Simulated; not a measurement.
BW2:

```xyz
6
Lattice="-2.7840 2.7840 2.3720 2.7840 -2.7840 2.3720 2.7840 2.7840 -2.3720" Properties=species:S:1:pos:R:3 pbc="T T T"
W     0.9421    1.8419    2.3720
W     1.8419   -0.9421    2.3720
W     1.8419    0.9421    0.0000
W     0.9421    3.7261    0.0000
B     0.0000    0.0000    3.5580
B     0.0000    0.0000    1.1860
```

Base run:

```yaml
Program: an electronic-structure code
Functional: r2SCAN
Potentials_or_basis: all-electron LAPW, scalar-relativistic
Cutoff: 284 eV
Density_cutoff: 1138 eV
Basis_error_allowed: 0.002 eV/atom
k_mesh: 7 × 7 × 7
Occupations: fermi-dirac, width 0.05 eV
Spin: no spin polarisation
```

Its results: pressure 0.1 GPa; largest force 0.096 eV/Å.

Problem. The run is repeated on the same cell with these changes: functional from r2SCAN to PBEsol. What comes out?

Solution. Pressure -3.4 GPa; largest force 0.106 eV/Å.

Not every run made on this cell is shown here.

Wall time of the runs with 6 atoms in the input: r2SCAN band structure, 25 s; PBEsol band structure, 27 s. They ran on 4 threads of Intel Xeon 6975P-C (Granite Rapids). The times give a sense of scale, and aren't a controlled comparison. The hosts were shared, and the program was a development build.
